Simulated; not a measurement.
## Reading a calculation: LaOF

**What was measured.** A cell as deposited of trigonal LaOF (space group R-3m), temperature not stated, from the Crystallography Open Database (2015, doi:10.1039/c5dt04028k), has a, c = 4.053, 20.220 Å and 15.98 Å³/atom.

Computed with an electronic-structure code (plane waves, PAW, 420 eV cutoff): PBE, scalar-relativistic, no spin polarisation, Γ-centred 8×8×8 mesh, 0.05 eV Gaussian smearing; PAW files: the program's generated set soft_2.

The chain of runs began from a cell as deposited in COD, expanded in volume.

The relaxed structure (symmetry read at 0.01 Å). The structure is trigonal, space group R-3m (No. 166). Conventional cell: a = 4.065 Å, b = 4.065 Å, c = 20.373 Å, α = 90.00°, β = 90.00°, γ = 120.00°. Around La (site symmetry 3m) lie 4 O at 2.40 to 2.43 Å and 4 F at 2.59 to 2.65 Å. Around O (site symmetry 3m) lie 4 La at 2.40 to 2.43 Å. F (site symmetry 3m) has 4 La at 2.59 to 2.65 Å and 3 F at 2.81 Å and 3 O at 2.92 Å as nearest neighbours. (Neighbours are counted to 15 % beyond the shortest distance.)

Question: Should it be a metal or an insulator?

Answer: Formal charges La³⁺, O²⁻, F⁻ balance and leave closed shells on every ion, so a band insulator is expected, and the gap is 4.24 eV.

Question: What kind of gap is it?

Answer: It is direct, 4.24 eV. Within 0.6 eV of the edges the projected states are 84 % O 2p at the top of the valence band and 65 % La 4f at the bottom of the conduction band. The gap runs from the anion's p states to empty La levels; semilocal functionals put empty 4f levels too low, so in the real crystal the edge is more likely La 5d.

Question: How ionic is it?

Answer: Bader charges against formal ones: La +2.15 (+3), O −1.33 (−2), F −0.82 (−1). The cations give up 72 % of the formal charge; Bader charges stay under formal ones because the anions' density reaches into the cations' basins.

Question: How stiff is it, in energy terms?

Answer: B0·V0 = 103.9 GPa × 16.19 Å³ = 10.50 eV/atom sets the scale: near the minimum ΔE ≈ ½ B0 V0 x², with x = V/V0 − 1, and a pressure of 1.0 GPa squeezes the volume by about 1 %. At the ends of the curve: x = −5.4 % predicts 15.4 meV/atom and the run gives 18.4; x = +10.1 % predicts 53.4 meV/atom and the run gives 38.8. The curve is steeper than the parabola on the compressed side and flatter on the expanded side: the bulk modulus rises with pressure.

Question: Which Debye temperature follows from the elastic moduli?

Answer: K = 106 GPa and G = 49 GPa (Hill). With a density of 5.942 g/cm³ (mean mass 58.0 u, 16.20 Å³/atom), K = 105.5 and G = 48.8 GPa from the unrounded constants, v_l = √((K + 4G/3)/ρ) = 5360 m/s and v_t = √(G/ρ) = 2870 m/s. The mean [(1/v_l³ + 2/v_t³)/3]^(−1/3) is 3200 m/s, and θ_D = (ħ/k_B)(6π²/V)^(1/3) v_m ≈ 380 K, with V the volume an atom.

All results together:

- Volume: 16.20 Å³/atom
- Band gap: 4.24 eV (band path included; the mesh alone gives 4.31 eV)
- Smallest direct gap: 4.24 eV
- Bader charges: La 2.15; O -1.33; F -0.82 e
- f electrons (orthogonalised atomic orbitals): La 0.29
- Formation energy from the elements (0 K, uncorrected): -3.84 eV/atom
- Bulk modulus (Birch–Murnaghan): 104 GPa
- Shear modulus (Hill): 49 GPa
- Young's modulus: 127 GPa
- Poisson's ratio: 0.30
- Elastically stable: yes

**Comparison.** The computed cell (4.065, 20.373 Å, 16.20 Å³/atom) differs from the database's by +1.4 % in volume, about +0.5 % in length. PBE usually overestimates volumes by a few per cent.

Kohn–Sham gaps of semilocal functionals lie under measured ones, often by a third or more. The equation of state has an unusual shape (B0′ outside 2.8 to 7.5), so B0 is less sure. These numbers lack spin–orbit coupling.

Wall times with 6 atoms in the input, where recorded: PBE fixed-volume relaxation (7 runs), 15 to 33 s each; PBE single point, 20 s; PBE elastic-constant run, 3.1 min. They ran on 4 threads of Arm Neoverse V2. Launch command: `dft run input.yaml --threads 4 --pin off --max-ram 8192MiB --backend cpu --events-out ev --progress --plain --runs-dir out`. Each time covers all that its run computed. The hosts were shared, so the times are rough. The program was a development build.
